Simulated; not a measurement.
# IrO2 (Pa-3): further runs, part 2 of 2

The steps go on from the part before.

### 3 Single point, PBE

Input file input.yaml:

```yaml
crystal:
  lattice:
    - [4.9033745779, 0.0, 0.0]
    - [0.0, 4.9033745779, 0.0]
    - [0.0, 0.0, 4.9033745779]
  atoms:
    - { symbol: Ir, position: [0.0, 0.0, 0.0] }
    - { symbol: Ir, position: [0.0, 0.5, 0.5] }
    - { symbol: Ir, position: [0.5, 0.0, 0.5] }
    - { symbol: Ir, position: [0.5, 0.5, 0.0] }
    - { symbol: O, position: [0.34986536, 0.34986536, 0.34986536] }
    - { symbol: O, position: [0.65013464, 0.84986536, 0.15013464] }
    - { symbol: O, position: [0.15013464, 0.65013464, 0.84986536] }
    - { symbol: O, position: [0.84986536, 0.15013464, 0.65013464] }
    - { symbol: O, position: [0.65013464, 0.65013464, 0.65013464] }
    - { symbol: O, position: [0.34986536, 0.15013464, 0.84986536] }
    - { symbol: O, position: [0.84986536, 0.34986536, 0.15013464] }
    - { symbol: O, position: [0.15013464, 0.84986536, 0.34986536] }
hamiltonian:
  xc: pbe
  pseudopotentials: { kind: paw }
kpoints:
  mp_grid: { grid: [6, 6, 6] }
scf:
  occupations: { method: gaussian, width: 0.013 }
output:
  forces: true
  stress: true
  eigenvalues: true
  write_density: true
  write_potential: true
  elf: true
  volumetric_format: npy
```

Potentials or basis: built-in PAW.

On the command line:

```bash
$ dft run input.yaml --threads 4 --pin off --max-ram 11264MiB --backend cpu --events-out ev --progress --plain --runs-dir out
```

Standard output:

```text
Warning: RAYON_NUM_THREADS=4 ignored (pool sized by the plan → 4); use --threads N
Engine: dft, aarch64-unknown-linux-gnu
Pseudopotentials: kind: paw
Pseudopotential: Ir, paw, valence charge 17, recommended cutoff 420 eV (normal), Ir.paw
Pseudopotential: O, paw, valence charge 6, recommended cutoff 420 eV (normal), O.paw
Functional definition: PBE
  parameter kappa = 0.804
  parameter beta = 0.06672455060314922
  exchange = pbe_x(kappa = kappa, mu = beta*pi^2/3)
  correlation = pbe_c(beta = beta)
Crystal: 12 atoms, lattice volume = 117.892 Å³
Basis set: ecut = 420 eV, 2325 PW (Γ), exchange–correlation on 72×72×72 points (8 copies of the dense FFT grid, shifted against one another)
Bands: 70, of which v1, the nominal top of the filled ones, is band 58 counted from 1 (57 counted from 0)
Symmetry: 24 space group operations
Space group: Pa-3 (ITA 205), of the structure as read, at distance tolerance 4.9e-5 Å
[... 36 lines left out ...]
  E_aug_tail   = 0.020138  (compensation charges beyond the density's cutoff)
  E_ewald      = -12105.215125
  E_smearing   = -0.000542  (= −TS)
  E_closure    = 0.000000  (closes the sum)
  Σ components = -52269.284268   (vs F -52269.284268, Δ=0.00e0)
--- Forces (eV/Å), atoms counted from 1 ---
  atom   1  Ir     0.00000000    -0.00000000    -0.00000000
  atom   2  Ir     0.00000000     0.00000000     0.00000000
  atom   3  Ir     0.00000000    -0.00000000     0.00000000
  atom   4  Ir     0.00000000    -0.00000000     0.00000000
  atom   5  O     -0.01582698    -0.01582698    -0.01582698
  atom   6  O      0.01582698    -0.01582698     0.01582698
  atom   7  O      0.01582698     0.01582698    -0.01582698
  atom   8  O     -0.01582698     0.01582698     0.01582698
  atom   9  O      0.01582698     0.01582698     0.01582698
  atom  10  O     -0.01582698     0.01582698    -0.01582698
  atom  11  O     -0.01582698    -0.01582698     0.01582698
  atom  12  O      0.01582698    -0.01582698    -0.01582698
  max |Σ_I F_I| component: 3.12e-17 eV/Å
--- Stress (GPa, compression-positive) ---
        2.806323       0.000000       0.000000
        0.000000       2.806323       0.000000
        0.000000       0.000000       2.806323
  P = ⅓ Tr σ = 2.8063 GPa (28.063 kbar)
--- Band table (eV; the first three rows and the last of 24) ---
  k-point 0: bands = ["-77.1556", "-77.1532", "-77.1532", "-77.1532", "-34.1844", "-34.1844", "-34.1844", "-34.1499", "-34.1499", "-34.1389", "-34.1389", "-34.1389", "-33.7753", "-33.7641", "-33.7641", "-33.7641", "-5.2165", "-3.7690", "-3.7690", "-3.7690", "-2.9919", "-2.9919", "-2.9919", "-2.1802", "7.1348", "7.1348", "7.1348", "7.5284", "7.5284", "7.5284", "8.4925", "8.4925", "9.8900", "9.8900", "9.8900", "10.4456", "10.4456", "10.4456", "10.4561", "10.4561", "12.4086", "12.4086", "12.4086", "12.4362", "12.9034", "13.5759", "13.5759", "13.5759", "13.8370", "13.8370", "13.8962", "13.8962", "13.8962", "14.1860", "14.1860", "14.1860", "14.8158", "16.2222", "16.2222", "16.2222", "17.2675", "17.2675", "17.2675", "20.4152", "20.4152", "20.5291", "20.6882", "20.6882", "20.6882", "26.1621"]
  k-point 1: bands = ["-77.1554", "-77.1534", "-77.1532", "-77.1532", "-34.1821", "-34.1820", "-34.1819", "-34.1521", "-34.1491", "-34.1411", "-34.1409", "-34.1396", "-33.7747", "-33.7650", "-33.7645", "-33.7644", "-5.1100", "-3.7976", "-3.7281", "-3.6998", "-3.0904", "-3.0230", "-3.0205", "-2.2941", "7.2443", "7.2865", "7.3506", "7.6308", "7.6766", "7.7144", "8.4185", "8.5371", "9.2980", "9.5113", "9.7532", "9.9355", "10.1689", "10.8608", "10.9435", "11.0831", "11.7683", "12.0763", "12.0773", "12.2280", "12.6754", "13.2927", "13.4169", "13.6802", "13.9283", "13.9546", "13.9898", "14.0030", "14.1962", "14.2945", "14.5780", "14.6578", "14.8805", "16.1740", "16.1804", "16.2776", "17.3223", "17.4363", "17.4601", "20.1109", "20.3287", "20.4666", "20.5018", "20.5623", "20.9483", "25.5403"]
  k-point 2: bands = ["-77.1550", "-77.1538", "-77.1532", "-77.1532", "-34.1764", "-34.1760", "-34.1757", "-34.1584", "-34.1470", "-34.1466", "-34.1461", "-34.1416", "-33.7729", "-33.7673", "-33.7651", "-33.7651", "-4.8112", "-3.9857", "-3.6223", "-3.5448", "-3.2199", "-3.1040", "-3.0567", "-2.5817", "7.4724", "7.6332", "7.7173", "7.8988", "8.2003", "8.3230", "8.4064", "8.6099", "8.6566", "9.0802", "9.1051", "9.4293", "10.1394", "10.5468", "10.9706", "10.9795", "11.5394", "11.5930", "11.8733", "12.1748", "12.2024", "12.9083", "13.4389", "13.4958", "14.0867", "14.1961", "14.3091", "14.4178", "14.4687", "14.6891", "14.7635", "15.1147", "15.2773", "15.9686", "16.0096", "16.1261", "17.7239", "17.9659", "18.0588", "19.3568", "19.8970", "19.9951", "20.1589", "20.2905", "21.9932", "24.5101"]
  k-point 23: bands = ["-77.1538", "-77.1538", "-77.1538", "-77.1538", "-34.1813", "-34.1813", "-34.1813", "-34.1813", "-34.1370", "-34.1370", "-34.1370", "-34.1370", "-33.7666", "-33.7666", "-33.7666", "-33.7666", "-3.8237", "-3.8237", "-3.8237", "-3.8237", "-3.1835", "-3.1835", "-3.1835", "-3.1835", "7.2951", "7.2951", "7.2951", "7.2951", "8.0070", "8.0070", "8.0070", "8.0070", "10.6439", "10.6439", "10.6439", "10.6439", "11.4288", "11.4288", "11.4288", "11.4288", "11.4757", "11.4757", "11.4757", "11.4757", "12.2992", "12.2992", "12.2992", "12.2992", "13.1707", "13.1707", "13.1707", "13.1707", "14.1739", "14.1739", "14.1739", "14.1739", "16.7014", "16.7014", "16.7014", "16.7014", "17.7492", "17.7492", "17.7492", "17.7492", "20.5322", "20.5322", "20.5322", "20.5322", "25.6596", "25.6596"]
```

v_z.tsv:

```text
# z_ang	v_es[eV]	v_tot[eV]
# format = dft-planar-average/11
# xc	pbe
# density_cutoff_ev	1680
# datasets	Ir=:simpson_from_first_knot:soft	O=:simpson_from_first_knot:soft
# lattice	4.903374578	0.000000000	0.000000000
# lattice	0.000000000	4.903374578	0.000000000
# lattice	0.000000000	0.000000000	4.903374578
# sites	12
# site	77	0.000000000	0.000000000	0.000000000
# site	77	0.000000000	2.451687289	2.451687289
# site	77	2.451687289	0.000000000	2.451687289
# site	77	2.451687289	2.451687289	0.000000000
# site	8	1.715520912	1.715520912	1.715520912
# site	8	3.187853666	4.167208201	0.736166377
# site	8	0.736166377	3.187853666	4.167208201
# site	8	4.167208201	0.736166377	3.187853666
# site	8	3.187853666	3.187853666	3.187853666
# site	8	1.715520912	0.736166377	4.167208201
# site	8	4.167208201	1.715520912	0.736166377
# site	8	0.736166377	4.167208201	1.715520912
0.000000	3.628445e0	-1.033602e1
0.136205	3.446552e0	-1.050435e1
0.272410	3.467346e0	-1.038298e1
0.408615	4.153533e0	-9.407729e0
0.544819	5.464082e0	-7.661755e0
0.681024	7.342927e0	-5.289689e0
[... 28 lines left out ...]
4.630965	3.467346e0	-1.038298e1
4.767170	3.446552e0	-1.050435e1
```

It took 3.9 s on 4 threads of Arm Neoverse V2, shared host; peak memory 0.56 GiB.

What came out:

```yaml
Free_energy: -52269.2843 eV
Pressure: 2.8 GPa
Largest_force: 0.027 eV/Å
Band_gap_on_the_k_mesh: none (metal or under the smearing width)
```

Forces on the atoms (eV/Å):
```
Ir   0.000  0.000  0.000
Ir   0.000  0.000  0.000
Ir   0.000  0.000  0.000
Ir   0.000  0.000  0.000
O   -0.016 -0.016 -0.016
O    0.016 -0.016  0.016
O    0.016  0.016 -0.016
O   -0.016  0.016  0.016
O    0.016  0.016  0.016
O   -0.016  0.016 -0.016
O   -0.016 -0.016  0.016
O    0.016 -0.016 -0.016
```

Caveat: the pressure holds a Pulay correction of +0.9 GPa for the finite cutoff.

### 4 Single point, PBE

input.yaml: that of step 3 with these lines changed.

```diff
@@ -24,3 +24,3 @@
 scf:
-  occupations: { method: gaussian, width: 0.013 }
+  occupations: { method: gaussian, width: 0.014 }
 output:
```

Potentials or basis: built-in PAW.

On the command line:

```bash
$ dft run input.yaml --threads 4 --pin off --max-ram 11264MiB --backend cpu --events-out ev --progress --plain --runs-dir out
```

Standard output:

```text
Warning: RAYON_NUM_THREADS=4 ignored (pool sized by the plan → 4); use --threads N
[... 9 set-up lines as earlier in the session ...]
Crystal: 12 atoms, lattice volume = 117.892 Å³
Basis set: ecut = 420 eV, 2325 PW (Γ), exchange–correlation on 72×72×72 points (8 copies of the dense FFT grid, shifted against one another)
Bands: 70, of which v1, the nominal top of the filled ones, is band 58 counted from 1 (57 counted from 0)
[... 2 set-up lines as earlier in the session ...]
[... 36 lines left out ...]
  E_aug_tail   = 0.020138  (compensation charges beyond the density's cutoff)
  E_ewald      = -12105.215125
  E_smearing   = -0.000705  (= −TS)
  E_closure    = 0.000000  (closes the sum)
  Σ components = -52269.284314   (vs F -52269.284314, Δ=0.00e0)
--- Forces (eV/Å), atoms counted from 1 ---
  atom   1  Ir     0.00000000    -0.00000000    -0.00000000
  atom   2  Ir     0.00000000    -0.00000000     0.00000000
  atom   3  Ir     0.00000000    -0.00000000    -0.00000000
  atom   4  Ir     0.00000000    -0.00000000    -0.00000000
  atom   5  O     -0.01605777    -0.01605777    -0.01605777
  atom   6  O      0.01605777    -0.01605777     0.01605777
  atom   7  O      0.01605777     0.01605777    -0.01605777
  atom   8  O     -0.01605777     0.01605777     0.01605777
  atom   9  O      0.01605777     0.01605777     0.01605777
  atom  10  O     -0.01605777     0.01605777    -0.01605777
  atom  11  O     -0.01605777    -0.01605777     0.01605777
  atom  12  O      0.01605777    -0.01605777    -0.01605777
  max |Σ_I F_I| component: 3.12e-17 eV/Å
--- Stress (GPa, compression-positive) ---
        2.806154       0.000000       0.000000
        0.000000       2.806154       0.000000
        0.000000       0.000000       2.806154
  P = ⅓ Tr σ = 2.8062 GPa (28.062 kbar)
--- Band table (eV; the first three rows and the last of 24) ---
  k-point 0: bands = ["-77.1556", "-77.1533", "-77.1533", "-77.1533", "-34.1844", "-34.1844", "-34.1844", "-34.1499", "-34.1499", "-34.1389", "-34.1389", "-34.1389", "-33.7754", "-33.7642", "-33.7642", "-33.7642", "-5.2164", "-3.7690", "-3.7690", "-3.7690", "-2.9919", "-2.9919", "-2.9919", "-2.1802", "7.1348", "7.1348", "7.1348", "7.5284", "7.5284", "7.5284", "8.4925", "8.4925", "9.8900", "9.8900", "9.8900", "10.4456", "10.4456", "10.4456", "10.4562", "10.4562", "12.4086", "12.4086", "12.4086", "12.4362", "12.9034", "13.5759", "13.5759", "13.5759", "13.8370", "13.8370", "13.8962", "13.8962", "13.8962", "14.1860", "14.1860", "14.1860", "14.8157", "16.2222", "16.2222", "16.2222", "17.2675", "17.2675", "17.2675", "20.4152", "20.4152", "20.5291", "20.6882", "20.6882", "20.6882", "26.1621"]
  k-point 1: bands = ["-77.1554", "-77.1534", "-77.1533", "-77.1533", "-34.1821", "-34.1820", "-34.1819", "-34.1521", "-34.1491", "-34.1411", "-34.1409", "-34.1396", "-33.7747", "-33.7650", "-33.7645", "-33.7645", "-5.1100", "-3.7975", "-3.7281", "-3.6997", "-3.0904", "-3.0230", "-3.0205", "-2.2941", "7.2443", "7.2865", "7.3507", "7.6308", "7.6766", "7.7144", "8.4185", "8.5371", "9.2980", "9.5113", "9.7532", "9.9355", "10.1689", "10.8608", "10.9435", "11.0831", "11.7683", "12.0763", "12.0773", "12.2281", "12.6755", "13.2927", "13.4169", "13.6802", "13.9283", "13.9546", "13.9897", "14.0030", "14.1962", "14.2944", "14.5780", "14.6578", "14.8805", "16.1740", "16.1804", "16.2776", "17.3223", "17.4363", "17.4601", "20.1109", "20.3287", "20.4666", "20.5018", "20.5623", "20.9483", "25.5403"]
  k-point 2: bands = ["-77.1550", "-77.1539", "-77.1533", "-77.1533", "-34.1764", "-34.1760", "-34.1757", "-34.1584", "-34.1471", "-34.1466", "-34.1461", "-34.1416", "-33.7729", "-33.7673", "-33.7652", "-33.7651", "-4.8112", "-3.9857", "-3.6223", "-3.5448", "-3.2199", "-3.1040", "-3.0566", "-2.5817", "7.4724", "7.6332", "7.7173", "7.8988", "8.2003", "8.3230", "8.4064", "8.6099", "8.6566", "9.0802", "9.1051", "9.4293", "10.1394", "10.5468", "10.9706", "10.9796", "11.5394", "11.5930", "11.8733", "12.1748", "12.2025", "12.9083", "13.4389", "13.4958", "14.0867", "14.1961", "14.3091", "14.4178", "14.4686", "14.6891", "14.7635", "15.1147", "15.2773", "15.9686", "16.0096", "16.1261", "17.7239", "17.9659", "18.0588", "19.3568", "19.8970", "19.9951", "20.1589", "20.2905", "21.9932", "24.5101"]
  k-point 23: bands = ["-77.1539", "-77.1539", "-77.1539", "-77.1539", "-34.1813", "-34.1813", "-34.1813", "-34.1813", "-34.1370", "-34.1370", "-34.1370", "-34.1370", "-33.7667", "-33.7667", "-33.7667", "-33.7667", "-3.8236", "-3.8236", "-3.8236", "-3.8236", "-3.1835", "-3.1835", "-3.1835", "-3.1835", "7.2951", "7.2951", "7.2951", "7.2951", "8.0070", "8.0070", "8.0070", "8.0070", "10.6439", "10.6439", "10.6439", "10.6439", "11.4289", "11.4289", "11.4289", "11.4289", "11.4758", "11.4758", "11.4758", "11.4758", "12.2992", "12.2992", "12.2992", "12.2992", "13.1707", "13.1707", "13.1707", "13.1707", "14.1739", "14.1739", "14.1739", "14.1739", "16.7014", "16.7014", "16.7014", "16.7014", "17.7492", "17.7492", "17.7492", "17.7492", "20.5322", "20.5322", "20.5322", "20.5322", "25.6596", "25.6596"]
```

v_z.tsv:

```text
# z_ang	v_es[eV]	v_tot[eV]
# format = dft-planar-average/11
# xc	pbe
# density_cutoff_ev	1680
# datasets	Ir=:simpson_from_first_knot:soft	O=:simpson_from_first_knot:soft
# lattice	4.903374578	0.000000000	0.000000000
# lattice	0.000000000	4.903374578	0.000000000
# lattice	0.000000000	0.000000000	4.903374578
# sites	12
# site	77	0.000000000	0.000000000	0.000000000
# site	77	0.000000000	2.451687289	2.451687289
# site	77	2.451687289	0.000000000	2.451687289
# site	77	2.451687289	2.451687289	0.000000000
# site	8	1.715520912	1.715520912	1.715520912
# site	8	3.187853666	4.167208201	0.736166377
# site	8	0.736166377	3.187853666	4.167208201
# site	8	4.167208201	0.736166377	3.187853666
# site	8	3.187853666	3.187853666	3.187853666
# site	8	1.715520912	0.736166377	4.167208201
# site	8	4.167208201	1.715520912	0.736166377
# site	8	0.736166377	4.167208201	1.715520912
0.000000	3.628407e0	-1.033604e1
0.136205	3.446520e0	-1.050437e1
0.272410	3.467328e0	-1.038299e1
0.408615	4.153528e0	-9.407739e0
0.544819	5.464085e0	-7.661761e0
0.681024	7.342936e0	-5.289687e0
[... 28 lines left out ...]
4.630965	3.467328e0	-1.038299e1
4.767170	3.446520e0	-1.050437e1
```

Wall time 3.8 s (4 threads of Arm Neoverse V2, shared host); peak memory 0.56 GiB.

Results:

```
Free energy            : -52269.2843 eV
Pressure               : 2.8 GPa
Largest force          : 0.028 eV/Å
Band gap on the k mesh : none (metal or under the smearing width)
```

Forces in eV/Å, atoms in the order of the input:
```
Ir   0.000  0.000  0.000
Ir   0.000  0.000  0.000
Ir   0.000  0.000  0.000
Ir   0.000  0.000  0.000
O   -0.016 -0.016 -0.016
O    0.016 -0.016  0.016
O    0.016  0.016 -0.016
O   -0.016  0.016  0.016
O    0.016  0.016  0.016
O   -0.016  0.016 -0.016
O   -0.016 -0.016  0.016
O    0.016 -0.016 -0.016
```

Caveat: the pressure holds a Pulay correction of +0.9 GPa for the finite cutoff.

### 5 The runs side by side

```csv
task,level,cell,k mesh,smearing,target pressure (GPa),gap on the mesh (eV),pressure (GPa),largest force (eV/Å)
relaxation of cell and atoms,LDA,relaxed to 10 GPa,5 × 5 × 5,fermi-dirac 0.05 eV,10,none,10.0,-
single point,PBE,as given,6 × 6 × 6,gaussian 0.013 eV,-,none,2.8,0.03
single point,PBE,as given,6 × 6 × 6,gaussian 0.014 eV,-,none,2.8,0.03
```

Alike in all rows: potentials or basis built-in PAW; no spin polarisation; cutoff (eV) 420.

Caveats: the plane-wave basis is chosen anew once the cell has moved, so the energies of steps on either side of that aren't comparable (some runs); the PAW data sets come from PBE, with cores solved anew for the run's functional, which leaves a small shift of forces and pressure (some runs).

Absolute energies hang on the potentials; compare differences alone.
